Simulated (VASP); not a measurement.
A run of VASP 6.6.1:

POSCAR

```
AgI
1.0
    0.0000000000      3.2365000000      3.2365000000
    3.2365000000      0.0000000000      3.2365000000
    3.2365000000      3.2365000000      0.0000000000
I Ag
1 1
Direct
    0.7500000000      0.7500000000      0.7500000000
    0.0000000000      0.0000000000      0.0000000000
```

Contents of INCAR.step1:

```
PREC = Accurate
ENCUT = 520
EDIFF = 1E-5
ISMEAR = -1
SIGMA = 0.05
LREAL = F
LASPH = T
NELM = 80
ALGO = Normal
ISIF = 2
LWAVE = T
LCHARG = F
GGA = PE
```

The input INCAR.step2:

```
PREC = Accurate
ENCUT = 520
EDIFF = 1E-7
ISMEAR = -1
SIGMA = 0.05
LREAL = F
LASPH = T
NELM = 80
ALGO = Normal
ISIF = 2
LWAVE = F
LCHARG = F
GGA = PE
LHFCALC = T
HFSCREEN = 0.2
AEXX = 0.25
PRECFOCK = Fast
ISTART = 1
```

File KPOINTS:

```
regular mesh
0
Gamma
  4 4 4
```

Potentials or basis: VASP PAW PBE potentials, release 64 (I, Ag).

Run with:

```bash
$ cat potpaw_PBE.64/I/POTCAR potpaw_PBE.64/Ag/POTCAR > POTCAR
$ cp INCAR.step1 INCAR
$ mpirun -np 1 vasp_std > vasp.out
$ cp INCAR.step2 INCAR
$ mpirun -np 1 vasp_std > vasp.out
```

Hardware: 1 thread of Intel(R) Xeon(R) Platinum 8488C (Sapphire Rapids), on a shared host.

Problem. How long does it take, and how much memory?

Solution. Wall time 3.8 min on 1 thread of Intel(R) Xeon(R) Platinum 8488C (Sapphire Rapids), with other jobs on the host, peak memory 0.31 GiB. Counts: scf iterations 13, k points 8.
